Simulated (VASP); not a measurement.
# Hf: equation of state with PBEsol

The system is Hf.

```xyz
1
Lattice="-1.8050 1.8050 1.8050 1.8050 -1.8050 1.8050 1.8050 1.8050 -1.8050" Properties=species:S:1:pos:R:3 pbc="T T T"
Hf    0.0000    0.0000    0.0000
```

This isn't the form of Hf at room conditions, which is hcp.

```
Program             : VASP 6.6.1
Task                : equation of state
Functional          : PBEsol
Potentials or basis : VASP PAW PBE potentials, release 64 (Hf_pv)
Cutoff              : 520 eV
k mesh              : 10 × 10 × 10
Occupations         : fermi-dirac, width 0.05 eV
Spin                : no spin polarisation
```

The equilibrium volume is 21.28 Å³/atom (rough: see the caveat) and the bulk modulus is 112 GPa (rough).

Energy against volume, from the lowest point:
```csv
volume (Å³/atom),energy (meV/atom)
22.112,0.00
22.582,14.59
23.052,34.63
23.523,59.62
23.993,89.09
24.464,122.58
24.934,159.71
```

All runs of the series together: 26 s on 1 thread of Intel(R) Xeon(R) 6975P-C (Granite Rapids), with other jobs on the host.

Caveat: the minimum lies near or beyond the end of the volumes run; the PAW data sets were made with another functional, which shifts forces and pressure a little. Spin-orbit coupling is left out, which matters for the levels of Hf.
